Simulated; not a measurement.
**ZrS2: stress in a strained cell**

Aim: deform ZrS2 (equal xx and yy strain of -2 %) and compute stress, forces and field gradients with LAPW, PAW and all-electron datasets made for the crystal.

Program: an electronic-structure code. Level of theory: DFT PBEsol, scalar-relativistic. These are calculated values, not measurements.

### Step 1. Starting point

The structure is trigonal, space group P-3m1 (No. 164). Conventional cell: a = 3.630 Å, b = 3.630 Å, c = 5.850 Å, α = 90.00°, β = 90.00°, γ = 120.00°. Zr (site symmetry -3m) has 6 S at 2.55 Å in its first shell of neighbours. S (site symmetry 3m) is surrounded by 3 Zr at 2.55 Å.

Structure file:

```xyz
3
Lattice="3.6300 0.0000 0.0000 -1.8150 3.1437 0.0000 0.0000 0.0000 5.8500" Properties=species:S:1:pos:R:3 pbc="T T T"
Zr    0.0000    0.0000    0.0000
S     0.0000    2.0958    1.4578
S     1.8150    1.0479    4.3922
```

Atoms are numbered in the order of the input: Zr1, S2, S3.

### Step 2. After the deformation

Space group P-3m1 before, P-3m1 after.

### Step 3. LAPW, all electrons

input.yaml reads:

```yaml
crystal:
  lattice:
    - [3.5573990598, 0.0, 0.0]
    - [-1.7786995299, 3.0807979571, 0.0]
    - [0.0, 0.0, 5.85]
  atoms:
    - { symbol: Zr, position: [0.0, 0.0, 0.0] }
    - { symbol: S, position: [0.3333333333, 0.6666666667, 0.2492] }
    - { symbol: S, position: [0.6666666667, 0.3333333333, 0.7508] }
kpoints:
  mp_grid: { grid: [8, 8, 4] }
  band_path:
    path:
      - [0.0, 0.0, 0.0]
      - [0.5, 0.0, 0.0]
      - [0.3333333333, 0.3333333333, 0.0]
      - [0.0, 0.0, 0.0]
      - [0.0, 0.0, 0.5]
      - [0.5, 0.0, 0.5]
      - [0.3333333333, 0.3333333333, 0.5]
      - [0.0, 0.0, 0.5]
      - [0.5, 0.0, 0.5]
    npoints: 5
scf:
  occupations: { method: fermi_dirac, width: 0.02 }
hamiltonian:
  xc: pbesol
  pseudopotentials: { kind: all_electron, lapw: { basis_error: 0.001 } }
output:
  forces: true
  stress: true
  eigenvalues: true
```

Run with:

```
> dft run input.yaml --threads 1 --pin off --max-ram 4096MiB --backend cpu --events-out ev --progress --plain --runs-dir out
```

### Step 4. PAW on the default files

input.yaml reads:

```yaml
crystal:
  lattice:
    - [3.5573990598, 0.0, 0.0]
    - [-1.7786995299, 3.0807979571, 0.0]
    - [0.0, 0.0, 5.85]
  atoms:
    - { symbol: Zr, position: [0.0, 0.0, 0.0] }
    - { symbol: S, position: [0.3333333333, 0.6666666667, 0.2492] }
    - { symbol: S, position: [0.6666666667, 0.3333333333, 0.7508] }
kpoints:
  mp_grid: { grid: [8, 8, 4] }
scf:
  occupations: { method: fermi_dirac, width: 0.02 }
hamiltonian:
  xc: pbesol
  pseudopotentials: { kind: paw }
output:
  forces: true
  stress: true
  eigenvalues: true
  efg: { contact_densities: true }
  write_density: true
  write_potential: true
  elf: true
  volumetric_format: npy
```

### Step 5. Datasets made for this crystal

Changes to input.yaml since step 4:

```diff
@@ -15,3 +15,3 @@
   xc: pbesol
-  pseudopotentials: { kind: paw }
+  pseudopotentials: { kind: all_electron, datasets: crystal }
 output:
@@ -21,5 +21 @@
   efg: { contact_densities: true }
-  write_density: true
-  write_potential: true
-  elf: true
-  volumetric_format: npy
```

(Steps that only read results are left out.)

Before running it: what results should come out? Wanted: pressure; largest shear or deviatoric stress.

The runs gave:

| quantity | value |
| --- | --- |
| pressure | LAPW 4.12, PAW 4.10, crystal datasets 4.12 GPa |
| largest shear or deviatoric stress (LAPW) | 1.49 GPa |

In words: The largest part of the stress beyond the pressure is 1.49 GPa in size, in the zz component; the atoms are carried along and not relaxed. No run of the undeformed cell stands beside it, so pressure and stress hold what the given cell had before the change, as far as its symmetry allows. PAW: stress within 0.03 GPa of LAPW, forces within 2 meV/Å. Crystal datasets: stress within 0.01 GPa of LAPW, forces within 1 meV/Å.

Timing: 3 timed runs behind this (inputs of 3 atoms) took 4.6 to 22 s of wall time each, on one thread of Arm Neoverse V1. The hosts were shared, so the times are rough. The program was a development build.
